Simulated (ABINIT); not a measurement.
CuF2:

```
Cu F
1.0
     3.74701    0.00000    0.00000
     0.00000    3.74701    0.00000
     0.00000    0.00000    3.60731
Cu F
1 2
Cartesian
  0.0000 0.0000 0.0000
  0.0000 1.8735 0.0000
  1.8735 0.0000 0.0000
```

The cell comes from a database or a generator and needn't be the stable form of this composition.

```yaml
Program: ABINIT 10.8.3 (patched build)
Task: relaxation of cell and atoms
Functional: LDA
Potentials_or_basis: PseudoDojo NC SR LDA v0.4.1 standard
Cutoff: 1252 eV
k_mesh: 5 × 5 × 5
Occupations: fermi-dirac, width 0.05 eV
Spin: no spin polarisation
```

At the start: pressure -6.9 GPa; volume 16.88 Å³/atom.

Task: Where does the relaxation end?

Result: Over 14 steps the energy falls by 53.5 meV/atom and the volume is 12.86 Å³/atom (-23.8 %); space group P4/mmm (No. 123, to 0.05 Å).

The path:
| step | energy change (eV) | largest force (eV/Å) | pressure (GPa) | volume (Å³) |
| --- | --- | --- | --- | --- |
| 1 | 0.0000 | 0.0000 | -6.86 | 50.65 |
| 2 | -0.0529 | 0.0000 | -4.92 | 49.59 |
| 3 | -0.0954 | 0.0000 | 0.46 | 47.25 |
| 4 | -0.0967 | 0.0000 | -0.39 | 47.52 |
| 5 | -0.0972 | 0.0000 | -0.45 | 47.47 |
| 6 | -0.1280 | 0.0000 | -3.53 | 42.97 |
| 7 | -0.0458 | 0.0000 | -3.21 | 35.69 |
| 8 | -0.1430 | 0.0000 | -2.64 | 41.68 |
| 9 | -0.1510 | 0.0000 | -1.95 | 40.80 |
| 10 | -0.1583 | 0.0000 | 0.82 | 37.62 |
| 11 | -0.1605 | 0.0000 | -0.22 | 38.86 |
| 12 | -0.1606 | 0.0000 | -0.02 | 38.62 |
| 13 | -0.1606 | 0.0000 | 0.00 | 38.58 |
| 14 | -0.1606 | 0.0000 | 0.00 | 38.58 |

Final structure:
```yaml
crystal:
  lattice:
    - [3.63761, 0.00000, 0.00000]
    - [0.00000, 3.63761, 0.00000]
    - [0.00000, 0.00000, 2.91580]
  atoms:
    - { symbol: Cu, position: [0.00000, 0.00000, 0.00000] }
    - { symbol: F, position: [0.00000, 0.50000, 0.00000] }
    - { symbol: F, position: [0.50000, 0.00000, 0.00000] }
```

Caveat: the volume moved by over 15 %; an odd number of electrons without spin polarisation forces a metal; a magnetic or distorted state may lie lower; the run has no spin polarisation.

The LDA cell relaxation behind this (3 atoms in its input) needed 8.3 min of wall time on 4 MPI ranks of Intel Xeon Platinum 8259CL (Skylake/Cascade Lake). Command: `mpirun --bind-to none -np 4 abinit run.abi > log 2>&1`. The host was shared with other jobs.
